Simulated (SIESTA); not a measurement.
SnS:

```
Sn S
1.0
    11.20000    0.00000    0.00000
     0.00000    3.98700    0.00000
     0.00000    0.00000    4.33400
Sn S
4 4
Direct
  0.88060 0.75000 0.88020
  0.61940 0.25000 0.38020
  0.38060 0.75000 0.61980
  0.11940 0.25000 0.11980
  0.14920 0.75000 0.52070
  0.35080 0.25000 0.02070
  0.64920 0.75000 0.97930
  0.85080 0.25000 0.47930
```

Base run:

| Item | Value |
| --- | --- |
| Program | SIESTA 5.4.2 |
| Functional | vdW-DF-cx |
| Potentials or basis | PseudoDojo 0.4 standard (PBE files) |
| Basis | DZP (energy shift 0.003 Ry; two zetas on semicore shells) |
| Grid cutoff | 500 Ry |
| Energy shift | 0.003 Ry |
| k mesh | 3 × 7 × 6 |
| Occupations | fermi-dirac, width 0.05 eV |
| Spin | no spin polarisation |

Its results: band gap on the k mesh 0.95 eV, indirect (least direct gap 1.00 eV); pressure 1.5 GPa; largest force 0.415 eV/Å.

The run is repeated on the same cell with these changes: functional from vdW-DF-cx to AM05; potentials or basis from PseudoDojo 0.4 standard (PBE files) to PseudoDojo 0.4 standard (PBEsol files). What comes out?

Band gap on the k mesh 0.93 eV, indirect (least direct gap 0.95 eV); pressure 0.7 GPa; largest force 0.267 eV/Å.

Caveats: the potentials were made for another functional, which shifts forces and pressure; spin-orbit coupling is left out, which moves the levels of the heavy elements; the mesh misses the band edges, which the band path finds closer together; the basis of atomic orbitals isn't converged, which shifts pressures, moduli and gaps.

Wall time of the runs with 8 atoms in the input: AM05 band structure, 84 s on one thread of AMD EPYC 9R45 (Zen 5); vdW-DF-cx band structure, 2.4 min on one thread of AMD EPYC 9R14 (Zen 4). Launch command: `siesta < SnS.fdf > SnS.out 2>&1`. Each time covers all that its run computed. The hosts were shared, so the times are rough.
